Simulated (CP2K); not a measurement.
MgO in CP2K: the effect of functional

The system is MgO.

```xyz
2
Lattice="2.9656 0.0000 0.0000 1.4828 2.5683 0.0000 1.4828 0.8561 2.4214" Properties=species:S:1:pos:R:3 pbc="T T T"
Mg    0.0000    0.0000    0.0000
O     2.9656    1.7122    1.2107
```

The cell is a database's computed one.

Alike in all runs:

* Program: CP2K 2026.2
* Task: band structure
* Potentials or basis: POTENTIAL_UZH Mg GTH-PBE-q10, O GTH-PBE-q6; TZVP-MOLOPT-PBE-GTH basis
* Density cutoff: 19048 eV
* k mesh: 11 × 11 × 11
* Occupations: fermi-dirac, width 0.05 eV
* Spin: no spin polarisation

| functional | gap on the mesh (eV) | pressure (GPa) |
| --- | --- | --- |
| LDA | 4.56 | 1.8 |
| PBEsol | 4.68 | 7.0 |
| BLYP | 5.04 | 13.4 |
| rev-vdW-DF2 | 4.84 | 8.3 |
| vdW-DF2 | 5.08 | 13.8 |
| TPSS | ? | ? |

What does the run with functional TPSS give?

gap on the mesh 5.00 eV; pressure 9.4 GPa.

Caveats: the potentials were made for another functional, which shifts forces and pressure; the basis of atomic orbitals isn't converged, which shifts pressures, moduli and gaps; the run breaks the cell's symmetry a little (some runs).

Runs at the PBE level aren't shown here.

Wall times with 2 atoms in the input: BLYP band structure, 43 s; LDA band structure, 44 s; rev-vdW-DF2 band structure, 45 s; PBEsol band structure, 51 s; vdW-DF2 band structure, 53 s; TPSS band structure, 96 s. They ran on one thread of Arm Neoverse V1. This isn't a like-for-like benchmark. The hosts were shared with other jobs, which can slow a run.
